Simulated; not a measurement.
Runs of the program on FeSb2. The structure is orthorhombic, space group Pnnm (No. 58). The conventional cell has a = 5.823 Å, b = 6.523 Å, c = 3.194 Å, α = 90.00°, β = 90.00°, γ = 90.00°. Around Sb (site symmetry m) lie 3 Fe at 2.57 to 2.59 Å and 1 Sb at 2.88 Å. Fe (site symmetry 2/m) is surrounded by 6 Sb at 2.57 to 2.59 Å.

```csv
spin,fixed moment (μB),pressure (GPa),moment (μB),largest force (eV/Å)
"collinear, ferromagnetic start",7.5,11.2,7.50,(c)
"collinear, program default start",0.0,-4.9,0.00,0.32
"collinear, ferromagnetic start",4.5,3.1,4.50,0.40
"collinear, ferromagnetic start",9.0,(b),9.00,0.40
"collinear, ferromagnetic start",1.5,-3.5,1.50,0.43
"collinear, ferromagnetic start",12.0,24.7,12.00,0.45
"collinear, ferromagnetic start",3.0,-0.6,3.00,0.45
"collinear, ferromagnetic start",6.0,(a),6.00,0.21
```

Alike in all rows: task single point; level PBEsol; potentials or basis built-in PAW; cell as given; k mesh 4 × 4 × 7; cutoff (eV) 420; smearing fermi-dirac 0.05 eV.

Task: Fill in the values left out.

Result: (a) 7.3; (b) 15.2; (c) 0.12.

Caveats: the total moment is fixed, so each spin has its own Fermi level; the PAW data sets come from PBE, with cores solved anew for the run's functional, which leaves a small shift of forces and pressure; the thresholds are loose for stress.

Time and hardware: 8 timed runs behind this (PBEsol single point; inputs of 6 atoms) took 12 to 34 s of wall time each (median 25 s), on 2 threads of Arm Neoverse V1. Launch command: `dft run input.yaml --threads 2 --pin off --max-ram 5632MiB --backend cpu --events-out ev --progress --plain --runs-dir out`. The hosts were shared, and the program was a development build.
